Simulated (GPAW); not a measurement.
Here is a GPAW 26.7.0 calculation.

The input run.py:

```python
from ase import Atoms
from ase.filters import FrechetCellFilter
from ase.io import write
from ase.optimize import FIRE
from gpaw import GPAW, PW

atoms = Atoms(['Rh', 'Nb'],
              cell=[[2.842, 0.0, 0.0],
                    [0.0, 2.842, 0.0],
                    [0.0, 0.0, 3.809]],
              scaled_positions=[[0.5, 0.5, 0.5],
                                [0.0, 0.0, 0.0]],
              pbc=True)

calc = GPAW(mode=PW(600),
            xc='revPBE',
            kpts={'size': (9, 9, 7), 'gamma': True},
            occupations={'name': 'fermi-dirac', 'width': 0.05},
            nbands=27,
            convergence={'density': 1e-05, 'forces': 0.0001},
            maxiter=150,
            txt='gpaw.txt')
atoms.calc = calc
opt = FIRE(FrechetCellFilter(atoms), trajectory='relax.traj', logfile='-')
done = opt.run(fmax=0.02, steps=40)
calc.write('gs.gpw')
write('result.traj', atoms)
print('Converged:', done)
print('Cell:', atoms.cell.cellpar().round(4))
print('Volume:', round(atoms.get_volume(), 4))
print(atoms.get_scaled_positions().round(5))
```

Potentials or basis: the program's PAW data sets (release 1.2.1) made for this functional, pw.

Launch:

```bash
$ OMP_NUM_THREADS=1 python run.py
```

(1) Predict the relaxed volume.

(2) Estimate the space group after relaxing (to 0.05 Å).

(3) Estimate the relaxed cell.

## Answers

(1) 16.06 Å³/atom.

(2) P4/mmm (No. 123).

(3) a = 2.871 Å, b = 2.871 Å, c = 3.896 Å, α = 90.00°, β = 90.00°, γ = 90.00°.

Caveat: the real-space grid changes only in steps as the cell moves.

Time and hardware: the revPBE cell relaxation behind this (2 atoms in its input) took 7.7 min (wall time) on one thread of Arm Neoverse V2. The host was shared with other jobs.
